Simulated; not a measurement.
BaRuO3:

```xyz
5
Lattice="4.0637 0.0000 0.0000 0.0000 4.0637 0.0000 0.0000 0.0000 4.0637" Properties=species:S:1:pos:R:3 pbc="T T T"
Ba    0.0000    0.0000    0.0000
Ru    2.0318    2.0318    2.0318
O     0.0000    2.0318    2.0318
O     2.0318    0.0000    2.0318
O     2.0318    2.0318    0.0000
```

The cell is a database's computed one.

```yaml
Program: an electronic-structure code
Task: single point
Functional: PBE
Potentials_or_basis: built-in PAW
Cutoff: "420 eV (not typed: the program's choice for these potentials)"
k_mesh: 7 × 7 × 7
Occupations: fermi-dirac, width 0.05 eV
Spin: no spin polarisation
```

On this cell: pressure -4.0 GPa; largest force zero by symmetry; band gap on the k mesh none (metal or under the smearing width).

The same run follows on a disturbed copy (atoms moved at random, drawn with an rms of 0.05 Å):

```xyz
5
Lattice="4.0637 0.0000 0.0000 0.0000 4.0637 0.0000 0.0000 0.0000 4.0637" Properties=species:S:1:pos:R:3 pbc="T T T"
Ba   -0.0174    0.0579    0.0107
Ru    1.9861    2.0599    2.0567
O    -0.0453    2.0185    2.0264
O     2.0482   -0.0375    2.0196
O     2.0627    2.0452    0.0332
```

Task: What changes?

Result: The energy (extrapolated to zero smearing) moves by +8.5 meV/atom; pressure -3.6 GPa; largest force 0.581 eV/Å; band gap on the k mesh none (metal or under the smearing width).

Forces on the atoms (eV/Å):
```
Ba  -0.056 -0.166  0.032
Ru   0.198 -0.274 -0.056
O    0.322 -0.002  0.123
O   -0.210  0.523  0.141
O   -0.254 -0.080 -0.240
```

Stress tensor (GPa, compression positive):
```
-4.04 -0.08  0.05
-0.08 -3.04  0.06
 0.05  0.06 -3.65
```

Timing: of two timed runs behind this (PBE single point; inputs of 5 atoms), the shorter took 2.2 s of wall time and the longer 19 s, on 2 threads of Arm Neoverse V1. Launch command: `dft run input.yaml --threads 2 --pin off --max-ram 5120MiB --backend cpu --events-out ev --progress --plain --runs-dir out`. The hosts were shared, and the program was a development build.
